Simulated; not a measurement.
# Substitutions in Rb

Method: DFT PBE+D3(BJ), scalar-relativistic, plane waves, PAW. Run with 420 eV cutoff, 12×12×4 k-mesh, Gaussian smearing of 0.10 eV, no spin polarisation.

Reference structure (relaxed):

```xyz
4
Lattice="4.9562 0.0000 0.0000 -2.4781 4.2922 0.0000 0.0000 0.0000 16.1606" Properties=species:S:1:pos:R:3 pbc="T T T"
Rb    0.0000    0.0000    0.0000
Rb    0.0000    2.8615   12.1204
Rb    0.0000    0.0000    8.0803
Rb    2.4781    1.4307    4.0401
```

Each substitution replaces an element on all its sites; cell and atoms are then relaxed within the symmetry of the start. The crystals needn't be the stable forms of their compositions. Mesh and smearing follow each crystal's size and gap, and all runs are without spin polarisation.

Energies of formation count from the elements' standard states in the same functional (gases as molecules, bromine and mercury as crystals, carbon as graphite, phosphorus as black phosphorus), at zero temperature and without zero-point motion.

Spin-orbit coupling is left out, which matters for the bands and energies of heavy elements.

(1) Rank these by volume per atom, smallest first.
A. K (Rb→K)
B. Li (Rb→Li)
C. Cs (Rb→Cs)
D. Na (Rb→Na)
E. Rb (the start)

(2) Rank them by formation energy in this structure, most negative first. Some lie within 10 meV/atom of each other, which is a tie at this accuracy.
A. Na (Rb→Na)
B. K (Rb→K)
C. Li (Rb→Li)
D. Cs (Rb→Cs)
E. Rb (the start)

Results:

(1) B (18.26 Å³), D (34.14 Å³), A (68.86 Å³), E (85.95 Å³), C (107.56 Å³).

(2) D (-0.003 eV/atom), E (-0.002 eV/atom), A (-0.002 eV/atom), C (-0.002 eV/atom), B (-0.002 eV/atom).

Time and hardware: 7 of the runs behind this (PBE+D3(BJ) cell relaxation) took 8.7 to 61 s of wall time each (median 20 s), on one thread of Arm Neoverse V2 or Intel Xeon at 2.3 GHz. Launch command of the longest: `dft run input.yaml --threads 1 --pin off --max-ram 2560MiB --backend cpu --events-out ev --progress --plain --runs-dir out`. The hosts were shared, so the times are rough. The program was a development build.
